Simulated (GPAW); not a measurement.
Runs of GPAW 26.7.0 on LiCl. Symmetry: Fm-3m, No. 225, cubic system. The conventional cell has a = 5.130 Å, b = 5.130 Å, c = 5.130 Å, α = 90.00°, β = 90.00°, γ = 90.00°. Around Cl (site symmetry m-3m) lie 6 Li at 2.56 Å. Around Li (site symmetry m-3m) lie 6 Cl at 2.56 Å. 

| task | level | potentials or basis | cell | optimizer | fmax | max steps | convergence | target pressure | gap on the mesh (eV) | pressure (GPa) |
| --- | --- | --- | --- | --- | --- | --- | --- | --- | --- | --- |
| relaxation of cell and atoms | PBEsol+D3(BJ) | PAW data sets generated in the run's folder for this functional, pw | relaxed | BFGS | 0.05 eV/Å | 40 | density=1e-05 forces=0.0001 | - | 6.68 | 0.4 |
| relaxation of cell and atoms | PBEsol+D4 | PAW data sets generated in the run's folder for this functional, pw | relaxed to -2 GPa | BFGS | 0.01 eV/Å | 40 | density=1e-05 forces=0.0001 | -2 GPa | (a) | -2.0 |
| band structure | r2SCAN | GPAW PAW data sets (gpaw-data 1.2.1), pw | as given | - | - | - | - | - | (b) | 0.0 |
| relaxation of cell and atoms | RPBE+D3(BJ) | the program's PAW data sets (release 1.2.1) made for this functional, pw | relaxed to 5 GPa | FIRE | 0.01 eV/Å | 40 | density=1e-05 forces=0.0001 | 5 GPa | 7.21 | 4.9 |

Alike in all rows: no spin polarisation; k mesh 9 × 9 × 9; cutoff (eV) 800; smearing fermi-dirac 0.05 eV.

Fill in the values left out.

(a) 6.08; (b) 7.23.

Caveats: the real-space grid changes only in steps as the cell moves (some runs); an odd mesh through Γ misses points on the zone boundary, where band edges often lie (some runs); the PAW data sets were made with another functional, which shifts forces and pressure a little (some runs).

Runs at the PBE level aren't shown here.

Wall-clock times with 2 atoms in the input: PBEsol+D3(BJ) cell relaxation, 29 s; PBEsol+D4 cell relaxation, 52 s; r2SCAN band structure, 86 s; RPBE+D3(BJ) cell relaxation, 3.4 min. They ran on one thread of Arm Neoverse V2. Each time covers all that its run computed. The hosts were shared with other jobs, which can slow a run.
